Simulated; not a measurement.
Si: where the heat goes in a short trajectory

These are results of DFT PBE, scalar-relativistic, plane waves, PAW, not measurements. The runs took a 420 eV cutoff, a shifted (0.5, 0.5, 0.5 steps) 2×2×2 mesh and Fermi–Dirac smearing (0.02 eV). The mesh is coarse. No spin polarisation.

16 atoms start on the lattice sites below (V = 320.4 Å³, 1.00 times the source cell's; static pressure 2.01 GPa, largest force component 0.02 eV/Å) with velocities drawn for 200 K; constant energy, fixed cell, 93 steps of 3 fs.

```xyz
16
Lattice="-5.4309 5.4309 0.0000 -5.4309 0.0000 5.4309 0.0000 5.4309 5.4309" Properties=species:S:1:pos:R:3 pbc="T T T"
Si   -8.1464    8.1464    8.1464
Si   -5.4309    5.4309    8.1464
Si   -5.4309    8.1464    5.4309
Si   -8.1464    5.4309    5.4309
Si   -2.7155    5.4309    5.4309
Si   -5.4309    2.7155    5.4309
Si   -5.4309    5.4309    2.7155
Si   -2.7155    2.7155    2.7155
Si   -6.7887    4.0732    4.0732
Si   -4.0732    1.3577    4.0732
Si   -4.0732    4.0732    1.3577
Si   -6.7887    6.7887    6.7887
Si   -1.3577    1.3577    1.3577
Si   -4.0732    4.0732    6.7887
Si   -4.0732    6.7887    4.0732
Si   -1.3577    4.0732    4.0732
```

| t (fs) | T (K) | kinetic energy (meV/atom) | potential energy over the first frame (meV/atom) | P with the kinetic part (GPa) |
| --- | --- | --- | --- | --- |
| 0.0 | 200 | 24.2 | 0.0 | 2.14 |
| 18.0 | 49 | 5.9 | 18.6 | 2.22 |
| 36.0 | 149 | 18.1 | 6.2 | 2.02 |
| 54.0 | 54 | 6.5 | 18.0 | 2.05 |
| 72.0 | 92 | 11.1 | 13.2 | 1.90 |
| 90.0 | 82 | 10.0 | 14.4 | 2.03 |
| 108.0 | 88 | 10.7 | 13.7 | 2.04 |
| 126.0 | 119 | 14.5 | 9.9 | 2.14 |
| 144.0 | 123 | 14.9 | 9.5 | 2.17 |
| 162.0 | 104 | 12.6 | 11.8 | 2.14 |
| 180.0 | 119 | 14.4 | 9.9 | 2.10 |
| 198.0 | 82 | 9.9 | 14.5 | 2.03 |
| 216.0 | 96 | 11.6 | 12.8 | 2.00 |
| 234.0 | 80 | 9.7 | 14.7 | 2.03 |
| 252.0 | 93 | 11.3 | 13.1 | 2.00 |
| 270.0 | 95 | 11.6 | 12.8 | 2.11 |

T counts 3N − 3 degrees of freedom. Means over every step of the second half, not only the rows shown: T = 98 K, kinetic energy 11.9 meV/atom, potential energy 12.5 meV/atom, P = 2.07 GPa.

Q: Does the potential energy follow equipartition for harmonic vibrations?

A: In a harmonic crystal each vibration holds as much potential as kinetic energy on average, here 11.9 meV/atom. The run has 12.5, a ratio of 1.05. That is near one, as for a crystal vibrating about its sites. At constant energy a start from the lattice sites hands about half of the kinetic energy to the potential, so T should settle near 100 K. So short a run gives a rough mean.

Q: Split the rise of pressure into the kinetic part and the rest. Can a thermal Grüneisen parameter be estimated?

A: The program counts the kinetic part as N k_B T/V = 0.07 GPa. The pressure lies 0.06 GPa over the static one in all, so the forces add -0.01 GPa. For a harmonic mode with ω ∝ V^(−γ) and an amplitude that scales with the cell, the forces add (2γ − 2/3)U/V, which needs no equipartition; when U equals the kinetic energy K, this and the kinetic part 2K/(3V) sum to the Mie–Grüneisen γE_th/V. With U = N × 12.5 meV, γ = 1/3 + V ΔP_forces/(2U) = 0.31, for harmonic vibrations a mean over the modes weighted by their potential energy, for uniform scaling of the cell (in a layered or otherwise anisotropic crystal this differs from γ under hydrostatic pressure). Most solids fall between 1 and 3, and tetrahedral, framework and layered ones often lower; anharmonic motion and pressure swings in a cell of 16 atoms make this value uncertain by tenths or more. The mean pressure differs by 0.1 GPa between the two halves of this window, worth 0.3 in γ, so slow motion isn't averaged out and the value is a rough guess.

Cost: 1 run of about 4.7 core-minutes (earlier runs that led there not counted), on Intel Xeon Platinum 8488C (Sapphire Rapids) (shared hosts).